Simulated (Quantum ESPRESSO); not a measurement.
# MnIr (R-3m) in Quantum ESPRESSO: a series of runs, part 2 of 2

Quantum ESPRESSO 7.5. The steps go on from the part before.

## (8) Single point, LDA, collinear spin, ferromagnetic start, 13.66 Å³/atom

The moment here breaks from that of the other volumes: this run ended in another magnetic state.

Contents of pw.in:

```
&CONTROL
  calculation = 'scf'
  prefix = 'pwscf'
  outdir = './tmp'
  pseudo_dir = './pseudo'
  tprnfor = .true.
  tstress = .true.
  disk_io = 'nowf'
/
&SYSTEM
  ibrav = 0
  nat = 2
  ntyp = 2
  ecutwfc = 45
  ecutrho = 360
  nbnd = 25
  occupations = 'smearing'
  smearing = 'fd'
  degauss = 0.00367493
  nspin = 2
  starting_magnetization(1) = 0.04
  starting_magnetization(2) = 0.2667
/
&ELECTRONS
  conv_thr = 4d-10
  electron_maxstep = 120
  mixing_beta = 0.3
/
ATOMIC_SPECIES
Ir   192.2170 ir_lda_v1.2.uspp.F.UPF
Mn    54.9380 mn_lda_v1.5.uspp.F.UPF
CELL_PARAMETERS angstrom
   1.3505757900    0.7797552959    4.3230170686
  -1.3505757900    0.7797552959    4.3230170686
   0.0000000000   -1.5595105918    4.3230170686
ATOMIC_POSITIONS crystal
Ir     0.0000000000    0.0000000000    0.0000000000
Mn     0.5000000000    0.5000000000    0.5000000000
K_POINTS automatic
12 12 12 0 0 0
```

Started as:

```
OMP_NUM_THREADS=1 mpirun -n 2 pw.x -nk 2 -in pw.in > pw.out
```

Wall time 4.1 min (2 MPI ranks of Arm Neoverse V2, shared host); peak memory 0.4 GiB.

Results (log left out):

* Free energy: -5347.9536 eV
* Pressure: -28.1 GPa
* Band gap on the k mesh: none (metal or under the smearing width)
* Net moment: 1.28 μB per cell
* Absolute moment: 1.47 μB per cell
* Site moments: Ir -0.07; Mn +1.33 μB
* Valence electrons inside the program's atomic spheres: Ir 12.62; Mn 13.67

## (9) Equation of state, LDA, collinear spin, ferromagnetic start

Potentials or basis: GBRV 1.5 LDA.

This step only gathers the single runs of the series.

Results:

| Property | Result |
| --- | --- |
| Equilibrium volume | 12.18 Å³/atom (rough: see the caveat) |
| Bulk modulus at fixed shape and positions | 374 GPa (rough) |

Energy against volume, from the lowest point:
```csv
volume (Å³/atom),energy (meV/atom)
12.112,0.00
12.369,2.38
12.627,16.20
12.885,39.92
13.143,69.93
13.400,106.06
13.658,148.11
```

Caveat: the fit is doubtful: noisy points or a state that changes with volume; the cell was scaled at fixed shape and fractional positions, which overstates the stiffness of a crystal with free parameters, most of all of layers and chains. The run has no spin-orbit coupling, so splittings on Ir are missing.

## (10) Band structure, PBEsol, collinear spin, ferromagnetic start

Changes to pw.in since step 8:

```diff
@@ -7,3 +7,3 @@
   tstress = .true.
-  disk_io = 'nowf'
+  disk_io = 'low'
 /
@@ -11,2 +11,3 @@
   ibrav = 0
+  celldm(1) = 8
   nat = 2
@@ -29,8 +30,8 @@
 ATOMIC_SPECIES
-Ir   192.2170 ir_lda_v1.2.uspp.F.UPF
-Mn    54.9380 mn_lda_v1.5.uspp.F.UPF
-CELL_PARAMETERS angstrom
-   1.3505757900    0.7797552959    4.3230170686
-  -1.3505757900    0.7797552959    4.3230170686
-   0.0000000000   -1.5595105918    4.3230170686
+Ir   192.2170 ir_pbesol_v1.2.uspp.F.UPF
+Mn    54.9380 mn_pbesol_v1.5.uspp.F.UPF
+CELL_PARAMETERS alat
+  0.3128906259114   0.1806474870901   1.0015221111528
+ -0.3128906259114   0.1806474870901   1.0015221111528
+  0.0000000000000  -0.3612949742039   1.0015221111528
 ATOMIC_POSITIONS crystal
```

Contents of bands.in:

```
&CONTROL
  calculation = 'bands'
  prefix = 'pwscf'
  outdir = './tmp'
  pseudo_dir = './pseudo'
  disk_io = 'low'
  verbosity = 'high'
/
&SYSTEM
  ibrav = 0
  celldm(1) = 8
  nat = 2
  ntyp = 2
  ecutwfc = 45
  ecutrho = 360
  nbnd = 25
  occupations = 'smearing'
  smearing = 'fd'
  degauss = 0.00367493
  nspin = 2
  starting_magnetization(1) = 0.04
  starting_magnetization(2) = 0.2667
/
&ELECTRONS
  conv_thr = 1d-08
  electron_maxstep = 120
  mixing_beta = 0.3
  diago_full_acc = .true.
  startingwfc = 'random'
/
ATOMIC_SPECIES
Ir   192.2170 ir_pbesol_v1.2.uspp.F.UPF
Mn    54.9380 mn_pbesol_v1.5.uspp.F.UPF
CELL_PARAMETERS alat
  0.3128906259114   0.1806474870901   1.0015221111528
 -0.3128906259114   0.1806474870901   1.0015221111528
  0.0000000000000  -0.3612949742039   1.0015221111528
ATOMIC_POSITIONS crystal
Ir     0.0000000000    0.0000000000    0.0000000000
Mn     0.5000000000    0.5000000000    0.5000000000
K_POINTS crystal
60
 0.0000000000  0.0000000000  0.0000000000 1
 0.0625000000  0.0000000000  0.0000000000 1
 0.1250000000  0.0000000000  0.0000000000 1
 0.1875000000  0.0000000000  0.0000000000 1
 0.2500000000  0.0000000000  0.0000000000 1
 0.3125000000  0.0000000000  0.0000000000 1
 0.3750000000  0.0000000000  0.0000000000 1
 0.4375000000  0.0000000000  0.0000000000 1
 0.5000000000  0.0000000000  0.0000000000 1
 0.5000000000  0.0376712530 -0.0376712530 1
 0.5000000000  0.0753425059 -0.0753425059 1
 0.5000000000  0.1130137589 -0.1130137589 1
 0.5000000000  0.1506850119 -0.1506850119 1
 0.5000000000  0.1883562649 -0.1883562649 1
 0.8116437351  0.5000000000  0.1883562649 1
 0.7770166535  0.5000000000  0.2229833465 1
 0.7423895718  0.5000000000  0.2576104282 1
 0.7077624901  0.5000000000  0.2922375099 1
 0.6731354084  0.5000000000  0.3268645916 1
 0.6385083267  0.5000000000  0.3614916733 1
 0.6038812450  0.5000000000  0.3961187550 1
 0.5692541634  0.5000000000  0.4307458366 1
 0.5346270817  0.5000000000  0.4653729183 1
 0.5000000000  0.5000000000  0.5000000000 1
 0.3750000000  0.3750000000  0.3750000000 1
 0.2500000000  0.2500000000  0.2500000000 1
 0.1250000000  0.1250000000  0.1250000000 1
 0.0000000000  0.0000000000  0.0000000000 1
 0.0312889211  0.0000000000 -0.0312889211 1
 0.0625778423  0.0000000000 -0.0625778423 1
 0.0938667634  0.0000000000 -0.0938667634 1
 0.1251556845  0.0000000000 -0.1251556845 1
 0.1564446056  0.0000000000 -0.1564446056 1
 0.1877335268  0.0000000000 -0.1877335268 1
 0.2190224479  0.0000000000 -0.2190224479 1
 0.2503113690  0.0000000000 -0.2503113690 1
 0.2816002902  0.0000000000 -0.2816002902 1
 0.3128892113  0.0000000000 -0.3128892113 1
 0.3441781324  0.0000000000 -0.3441781324 1
 0.6558218676  0.3441781324  0.0000000000 1
 0.6246574941  0.3753425059  0.0000000000 1
 0.5934931205  0.4065068795  0.0000000000 1
 0.5623287470  0.4376712530  0.0000000000 1
 0.5311643735  0.4688356265  0.0000000000 1
 0.5000000000  0.5000000000  0.0000000000 1
 0.6558218676  0.6558218676  0.1883562649 1
 0.6402396808  0.6402396808  0.2195206384 1
 0.6246574941  0.6246574941  0.2506850119 1
 0.6090753073  0.6090753073  0.2818493854 1
 0.5934931205  0.5934931205  0.3130137589 1
 0.5779109338  0.5779109338  0.3441781324 1
 0.5623287470  0.5623287470  0.3753425059 1
 0.5467465603  0.5467465603  0.4065068795 1
 0.5311643735  0.5311643735  0.4376712530 1
 0.5155821868  0.5155821868  0.4688356265 1
 0.5000000000  0.5000000000  0.5000000000 1
 0.5000000000  0.0000000000  0.0000000000 1
 0.6038812450  0.1147260441  0.1147260441 1
 0.7077624901  0.2294520883  0.2294520883 1
 0.8116437351  0.3441781324  0.3441781324 1
```

Potentials or basis: GBRV 1.5 PBEsol.

Started as:

```
OMP_NUM_THREADS=1 mpirun -n 2 pw.x -nk 2 -in pw.in > pw.out
OMP_NUM_THREADS=1 mpirun -n 2 pw.x -nk 2 -in bands.in > bands.out
```

Wall time 5.8 min (2 MPI ranks of Arm Neoverse V1, shared host); peak memory 0.4 GiB.

The run converged. Its results:

```yaml
Free_energy: -5343.6092 eV
Pressure: -7.6 GPa
Band_gap_on_the_k_mesh: none (metal or under the smearing width)
Net_moment: 1.23 μB per cell
Absolute_moment: 1.42 μB per cell
Site_moments: Ir -0.07; Mn +1.28 μB
Valence_electrons_inside_the_program's_atomic_spheres: Ir 12.51; Mn 13.63
```

Stress tensor (GPa, compression positive):
```
-7.31  0.00  0.00
 0.00 -7.31  0.00
 0.00  0.00 -8.18
```

Levels at the corners of the path, in eV from the Fermi level:
Spin up:
| point | band 12 | band 13 | band 14 | band 15 | band 16 | band 17 | band 18 | band 19 | band 20 | band 21 |
| --- | --- | --- | --- | --- | --- | --- | --- | --- | --- | --- |
| Γ | -2.10 | -2.10 | -2.06 | -0.56 | -0.56 | -0.08 | 1.05 | 1.05 | 8.07 | 11.10 |
| L | -3.05 | -1.90 | -1.51 | -0.94 | 0.62 | 1.68 | 3.04 | 4.78 | 8.37 | 10.03 |
| B1 | -3.63 | -1.86 | -0.88 | -0.85 | 0.57 | 0.90 | 5.59 | 5.83 | 7.53 | 8.53 |
| B | -3.63 | -1.86 | -0.88 | -0.85 | 0.57 | 0.90 | 5.59 | 5.83 | 7.53 | 8.53 |
| Z | -3.35 | -2.20 | -1.39 | -1.39 | -0.50 | -0.50 | -0.42 | -0.42 | 11.10 | 13.39 |
| Γ | -2.10 | -2.10 | -2.06 | -0.56 | -0.56 | -0.08 | 1.05 | 1.05 | 8.07 | 11.10 |
| X | -3.77 | -1.88 | -1.01 | -0.67 | 0.46 | 0.84 | 5.64 | 5.67 | 7.95 | 9.19 |
| Q | -3.77 | -1.88 | -1.01 | -0.67 | 0.46 | 0.84 | 5.64 | 5.67 | 7.95 | 9.19 |
| F | -2.19 | -0.33 | 0.53 | 0.80 | 1.06 | 1.48 | 1.78 | 2.35 | 7.69 | 11.07 |
| P1 | -2.48 | -1.24 | 0.27 | 0.48 | 0.74 | 1.64 | 1.98 | 2.69 | 7.57 | 11.10 |
| Z | -3.35 | -2.20 | -1.39 | -1.39 | -0.50 | -0.50 | -0.42 | -0.42 | 11.10 | 13.39 |
| L | -3.05 | -1.90 | -1.51 | -0.94 | 0.62 | 1.68 | 3.04 | 4.78 | 8.37 | 10.03 |
| P | -2.48 | -1.24 | 0.27 | 0.48 | 0.74 | 1.64 | 1.98 | 2.69 | 7.57 | 11.10 |
Spin down:
```
point  band 12  band 13  band 14  band 15  band 16  band 17
    Γ    -1.60    -1.60    -1.29     0.06     0.59     0.59
    L    -2.19    -1.56    -1.00     0.41     1.65     1.93
   B1    -3.65    -1.05     0.13     0.26     1.45     1.61
    B    -3.65    -1.05     0.13     0.26     1.45     1.61
    Z    -3.38    -1.32    -0.49    -0.49    -0.27    -0.27
    Γ    -1.60    -1.60    -1.29     0.06     0.59     0.59
    X    -3.78    -1.09     0.05     0.46     1.26     1.58
    Q    -3.78    -1.09     0.05     0.46     1.26     1.58
    F    -1.22    -0.20     1.53     1.85     1.95     2.12
   P1    -1.56    -0.86     0.84     1.46     1.70     1.95
    Z    -3.38    -1.32    -0.49    -0.49    -0.27    -0.27
    L    -2.19    -1.56    -1.00     0.41     1.65     1.93
    P    -1.56    -0.86     0.84     1.46     1.70     1.95
```

Caveat: spin-orbit coupling is left out, which moves the levels of the heavy elements.
